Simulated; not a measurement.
# SnS under changes of volume

One of the cells (24.389 Å³/atom); the others are scaled copies at fixed shape and fractional positions:

```
Sn S
1.0
     0.00000    2.90000    2.90000
     2.90000    0.00000    2.90000
     2.90000    2.90000    0.00000
Sn S
1 1
Direct
  0.50000 0.50000 0.50000
  0.00000 0.00000 0.00000
```

Measurements of this composition are mostly on another form, of space group No. 62.

| Item | Value |
| --- | --- |
| Program | unnamed code |
| Functional | LDA |
| Potentials or basis | built-in PAW |
| Cutoff | 420 eV (not typed: the program's choice for these potentials) |
| k mesh | 8 × 8 × 8 |
| Occupations | fermi-dirac, width 0.05 eV |
| Spin | no spin polarisation |

```tsv
volume (Å³/atom)	energy over the lowest point (meV/atom)	pressure (GPa)	gap on the mesh (eV)
22.926	0.00	0.3	0.73
23.413	1.27	-1.1	0.70
23.901	6.42	-2.3	0.68
24.389	15.06	-3.4	0.66
24.877	?	?	?
25.365	41.43	-5.2	0.50
25.852	58.56	-6.0	0.42
```

Q: What does the run at 24.877 Å³/atom give?

A: Energy over the lowest point 26.84 meV/atom; pressure -4.3 GPa; gap on the mesh 0.58 eV.

Worked out: A Birch-Murnaghan fit of order 3 (a polynomial in V^(-2/3)) to the other rows has its minimum at 23.02 Å³/atom with B0 = V·E''(V) = 65 GPa and B' = 4.0. It gives 26.83 meV/atom at 24.877 Å³/atom, against the run's 26.84, and -dE/dV = -4.3 GPa, against -4.3. A parabola through the other rows of the gap, of slope -3.45 eV per unit of ln V there, gives 0.58 eV, against the run's 0.58.

Energies are extrapolated to zero smearing.

Caveats: spin-orbit coupling is left out, which moves the levels of the heavy elements; the PAW data sets come from PBE, with cores solved anew for the run's functional, which leaves a small shift of forces and pressure.

A mesh can miss the band edges.

Time and hardware: 7 timed runs behind this (LDA single point; inputs of 2 atoms) took 0.64 to 0.69 s of wall time each (median 0.65 s), on 2 threads of Arm Neoverse V2. Launch command: `dft run input.yaml --threads 2 --pin off --max-ram 5632MiB --backend cpu --events-out ev --progress --plain --runs-dir out`. The hosts were shared with other jobs. The program was a development build.
